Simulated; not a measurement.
Stability checks on a candidate for BeS

It was relaxed at this level from a cell as deposited in COD.

Computed with DFT PBE, scalar-relativistic, plane waves, PAW. Plane waves to 420 eV, an 8×8×8 mesh through Γ for the 2-atom cell and 0.02 eV Gaussian smearing; no spin polarisation.

```yaml
crystal:
  lattice:
    - [0.00000, 2.43792, 2.43792]
    - [2.43792, 0.00000, 2.43792]
    - [2.43792, 2.43792, 0.00000]
  atoms:
    - { symbol: Be, position: [0.00000, 0.00000, 0.00000] }
    - { symbol: S, position: [0.75000, 0.75000, 0.75000] }
```

The zero of energy is the elements' standard structures at the same level; no fitted shifts are applied.

**Question.** These tests were run: energy against the elements; random kick, then relaxation without symmetry; phonons on a 4×4×4 q mesh; elastic tensor. What do they show?

**Answer.**

```tsv
test	result
energy against the elements	−1.070 eV/atom
random kick, then relaxation without symmetry	returns
phonons on a 4×4×4 q mesh	no imaginary mode on the mesh
elastic tensor	least eigenvalue 82 GPa
```

It fails none of these tests. Competing phases weren't compared here.

The reference form of S is held partly by dispersion forces, which this level lacks. The kick test ran on a coarse mesh. The run for the phonons used an 8×8×8 k mesh. The run for the elastic tensor used an 8×8×8 k mesh.

Wall times, where recorded: PBE single point (2 atoms), 0.54 s; PBE cell relaxation (2 atoms), 3.4 s; PBE elastic-constant run (2 atoms), 26 s; PBE phonon run, 76 s. They ran on one thread of Intel Xeon Platinum 8488C (Sapphire Rapids). The times give a sense of scale, and aren't a controlled comparison. The hosts were shared with other jobs. The program was a development build.
